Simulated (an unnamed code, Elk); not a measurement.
Where the states of Sr lie

```cif
data_structure
_symmetry_space_group_name_H-M 'P 1'
_symmetry_Int_Tables_number 1
_cell_length_a 4.1608
_cell_length_b 4.1608
_cell_length_c 4.1608
_cell_angle_alpha 109.471
_cell_angle_beta 109.471
_cell_angle_gamma 109.471
_cell_volume 55.45
loop_
_atom_site_label
_atom_site_type_symbol
_atom_site_fract_x
_atom_site_fract_y
_atom_site_fract_z
_atom_site_occupancy
Sr1 Sr 0.00000 0.00000 0.00000 1
```

The runs use the primitive cell with vectors (-2.402, 2.402, 2.402), (2.402, -2.402, 2.402), (2.402, 2.402, -2.402) Å, to which the k mesh refers.

Structure from Materials Project entry mp-95 (possibly hypothetical), not relaxed further.

Method: DFT, PBE, all-electron APW+lo, Dirac cores, scalar-relativistic bands in Elk 11.2.3 with local patches.

Settings: a Γ-centred 10×10×10 k mesh, Fermi–Dirac smearing of 0.0816 eV, R·Kmax = 8 on the mean sphere radius, lmax = 10, no spin polarisation; local orbitals for empty d or f shells were added to the species files; the unnamed code's LAPW agrees with Elk's plain run of this crystal in finding no gap (where the two part, Elk's levels and gaps are left out).

States per eV and cell, averaged over 0.4 eV, from -3.6 to 3.9 eV, with energies (bin centres) from the Fermi level; empty bins are left out. The partial columns, the largest 4 alone, are parts inside the muffin-tin spheres by angular momentum, or the part between the spheres (interstitial), summed over atoms of an element.

| E (eV) | total | interstitial | Sr d | Sr p | Sr s |
| --- | --- | --- | --- | --- | --- |
| -3.5 | 0.06 | 0.06 | 0.00 | 0.00 | 0.01 |
| -3.1 | 0.18 | 0.16 | 0.00 | 0.00 | 0.02 |
| -2.7 | 0.27 | 0.24 | 0.00 | 0.00 | 0.02 |
| -2.3 | 0.36 | 0.32 | 0.00 | 0.01 | 0.03 |
| -2.0 | 0.46 | 0.40 | 0.01 | 0.01 | 0.04 |
| -1.6 | 0.59 | 0.51 | 0.02 | 0.02 | 0.04 |
| -1.2 | 0.83 | 0.71 | 0.05 | 0.02 | 0.05 |
| -0.8 | 1.00 | 0.83 | 0.09 | 0.03 | 0.05 |
| -0.4 | 0.95 | 0.78 | 0.11 | 0.03 | 0.03 |
| 0.0 | 1.20 | 0.96 | 0.18 | 0.04 | 0.01 |
| 0.4 | 2.12 | 1.68 | 0.34 | 0.09 | 0.00 |
| 0.7 | 1.84 | 1.36 | 0.42 | 0.05 | 0.00 |
| 1.1 | 2.01 | 1.37 | 0.60 | 0.03 | 0.01 |
| 1.5 | 1.94 | 1.26 | 0.65 | 0.02 | 0.01 |
| 1.9 | 1.27 | 0.80 | 0.45 | 0.01 | 0.01 |
| 2.3 | 0.81 | 0.50 | 0.28 | 0.01 | 0.01 |
| 2.7 | 1.28 | 0.77 | 0.47 | 0.02 | 0.01 |
| 3.1 | 1.77 | 0.99 | 0.74 | 0.02 | 0.02 |
| 3.4 | 2.82 | 1.50 | 1.22 | 0.03 | 0.05 |
| 3.8 | 3.59 | 1.72 | 1.77 | 0.03 | 0.05 |

Which of the resolved shells contributes most within 0.3 eV of the Fermi level?

Sr d, with 15 % of all states there; Sr p follows with 4 %.

Wall-clock times: unnamed code, 1.6 s on one thread (processor not recorded). Time covers all that its run computed. Some hosts were shared, so the times are rough. The unnamed code was a development build.
